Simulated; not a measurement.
Two states of Na2Ti2Sb2O

```yaml
crystal:
  lattice:
    - [0.00000, 0.00000, 16.43925]
    - [-4.12284, 4.12284, 0.00000]
    - [2.06142, 2.06142, -8.21963]
  atoms:
    - { symbol: Sb, position: [0.12149, 0.00000, 0.00000] }
    - { symbol: Sb, position: [0.62149, 0.50000, 0.00000] }
    - { symbol: Sb, position: [0.37851, 0.50000, 0.00000] }
    - { symbol: Sb, position: [0.87851, 0.00000, 0.00000] }
    - { symbol: Na, position: [0.31880, 0.00000, 0.00000] }
    - { symbol: Na, position: [0.81880, 0.50000, 0.00000] }
    - { symbol: Na, position: [0.18120, 0.50000, 0.00000] }
    - { symbol: Na, position: [0.68120, 0.00000, 0.00000] }
    - { symbol: Ti, position: [0.25000, 0.25000, 0.50000] }
    - { symbol: Ti, position: [0.75000, 0.75000, 0.50000] }
    - { symbol: Ti, position: [0.25000, 0.75000, 0.50000] }
    - { symbol: Ti, position: [0.75000, 0.25000, 0.50000] }
    - { symbol: O, position: [0.00000, 0.50000, 0.00000] }
    - { symbol: O, position: [0.50000, 0.00000, 0.00000] }
```

Level: PBE, with U = 4.24 eV and J = 0.42 eV on Ti d (atomic projectors); 420 eV; 4×3×8 Γ-centred mesh; fermi-dirac occupations (width 0.1 eV); the program, fixed geometry. The cell carries a charge of -2 e on a uniform background.

State A: Ti9 down, Ti10 up, Ti11 up, Ti12 down (collinear spin). State B: Ti9 up, Ti10 down, Ti11 up, Ti12 down (collinear spin).

Question: Compare the two self-consistent states.

Answer: State A is lower by 2.3 meV an atom at zero smearing; in free energy at this smearing B lies +1.6 meV an atom from A. So small a gap isn't resolved on this mesh where a state is a metal.

```
state  free energy (meV/atom)  largest moment in a small sphere (μB)  net moment (μB/cell)  gap on mesh (eV)  pressure (GPa)  largest force (eV/Å)
    A                     0.0                                   0.93                  0.00             metal             n/a                  0.99
    B                     1.6                                   0.93                  0.00             metal             n/a                  0.99
```

Origin: a database entry at a rescaled volume. Caveats: the k mesh is coarse if the cell is a metal; charged cell with a uniform background.

Time and hardware: of two timed runs behind this (inputs of 14 atoms), the shorter took 4.7 min of wall time and the longer 6.1 min, on 2 threads (processor not recorded). Launch command: `dft run input.yaml --threads 2 --pin off --max-ram 5120MiB --backend cpu --events-out ev --progress --plain --runs-dir out`. The program was a development build.
